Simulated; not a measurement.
## CsPbF3: strain energy, fitted

CsPbF3, Pm-3m, a = 4.905 Å. The structure is a COD entry; whether it is the stable form wasn't checked. The program: PBE, PAW, 420 eV, Γ-centred 6×6×6 mesh on 5 atoms, Gaussian smearing 0.02 eV; no spin polarisation. Series: biaxial strain in the a-b plane, c and atoms relaxed; x is the strain in per cent. y is the free energy over the unstrained cell, V0 = 23.608 Å³/atom.

| x (%) | y (meV/atom) |
| --- | --- |
| -3.0 | ? |
| -2.0 | 5.71 |
| -1.0 | 1.38 |
| 0.0 | 0.00 |
| 1.0 | 1.22 |
| 2.0 | 4.83 |
| 3.0 | 10.53 |

Question: Fit y = c2 x² + c3 x³ to the other rows, turn c2 into a modulus, and predict the missing energy.

Answer: Least squares on the rows shown. y = 1.322 x² − 0.05129 x³. In eV per unit strain² c2 is 13.22; M is the biaxial modulus (E = M V0 ε²): 13.22 × 160.2 / (23.608) = 90 GPa. The unstrained cell keeps some stress along the strain, worth a slope of -0.05 meV/atom per %, which the form leaves out. At x = -3.0 the fit asked for gives 13.28 meV/atom. The run gave 13.32 meV/atom, so the fit is 0.04 meV/atom too low, within twice the rms miss on the fitted rows (0.03 meV/atom).

Spin–orbit coupling is left out, which can shift energies with elements as heavy as these.

Symmetry holds off the tilts and polar distortions that many cubic perovskites undergo.

Time and hardware: 14 of the runs behind this (inputs of 5 atoms) took 3.7 to 24 s of wall time each (median 9.4 s), on one thread of Intel Xeon Platinum 8488C (Sapphire Rapids) or Intel Xeon Platinum 8559C (Emerald Rapids). Among them: PBE single point, 3.7 s; PBE cell relaxation (6 runs), 13 to 24 s each. Each time covers all that its run computed. The hosts were shared with other jobs. The program was a development build.
